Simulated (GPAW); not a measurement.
Runs of GPAW 26.7.0 on Pd. Symmetry: Fm-3m, No. 225, cubic system. Conventional cell: a = 3.893 Å, b = 3.893 Å, c = 3.893 Å, α = 90.00°, β = 90.00°, γ = 90.00°. Pd (site symmetry m-3m) has 12 Pd at 2.75 Å as nearest neighbours. 

| task | level | spin | cell | optimizer | fmax | max steps | convergence | band path | gap on the mesh (eV) | pressure (GPa) | relaxed volume (Å³/atom) |
| --- | --- | --- | --- | --- | --- | --- | --- | --- | --- | --- | --- |
| relaxation of cell and atoms | PBEsol | off | relaxed | BFGS | 0.02 eV/Å | 60 | density=1e-05 forces=0.0001 | - | none | 0.0 | 14.56 |
| relaxation of cell and atoms | PBEsol+D3 | off | relaxed | BFGS | 0.02 eV/Å | 60 | density=1e-05 forces=0.0001 | - | none | 0.2 | (a) |
| relaxation of cell and atoms | PBEsol+D3(BJ) | off | relaxed | BFGS | 0.02 eV/Å | 60 | density=1e-05 forces=0.0001 | - | none | 0.2 | 14.08 |
| band structure | PBEsol | off | as given | - | - | - | - | GXWKGLUWLK,UX | - | -2.5 | - |
| relaxation of cell and atoms | PBEsol+D4 | off | relaxed | BFGS | 0.02 eV/Å | 60 | density=1e-05 forces=0.0001 | - | none | 0.1 | (b) |
| band structure | PBEsol | SOC, no magnetisation | as given | - | - | - | - | GXWKGLUWLK,UX | - | -2.5 | - |
| relaxation of cell and atoms | PBEsol+D3(BJ)+ATM | off | relaxed | BFGS | 0.02 eV/Å | 60 | density=1e-05 forces=0.0001 | - | none | 0.1 | 14.21 |

Alike in all rows: potentials or basis PAW data sets generated in the run's folder for this functional, pw; k mesh 12 × 12 × 12; cutoff (eV) 600; smearing fermi-dirac 0.05 eV.

Problem. Estimate the missing entries.

Solution. (a) 14.12; (b) 14.36.

Caveats: the real-space grid changes only in steps as the cell moves (some runs); pairwise dispersion overbinds metals, which lowers pressure and volume (some runs); spin-orbit coupling was added after a scalar SCF, so levels and gaps hold it while energy, forces, pressure and moments don't (some runs); this program's spin-orbit splittings come out too wide for heavy elements (some runs).

A k mesh can miss the band edges, and rows without SOC leave out spin-orbit coupling on Pd.

A gap of «none» marks a metal or a gap under the smearing width.

Timing: 7 timed runs behind this took 15 to 19 s of wall time each (median 18 s), on one thread of Arm Neoverse V2 or Intel Xeon 6975P-C (Granite Rapids). For example: PBEsol band structure (2 runs), 15 to 17 s each; PBEsol cell relaxation, 17 s; PBEsol+D3(BJ) cell relaxation, 18 s; PBEsol+D3 cell relaxation, 18 s; PBEsol+D4 cell relaxation, 19 s. The times give a sense of scale, and aren't a controlled comparison. The hosts were shared with other jobs, which can slow a run.
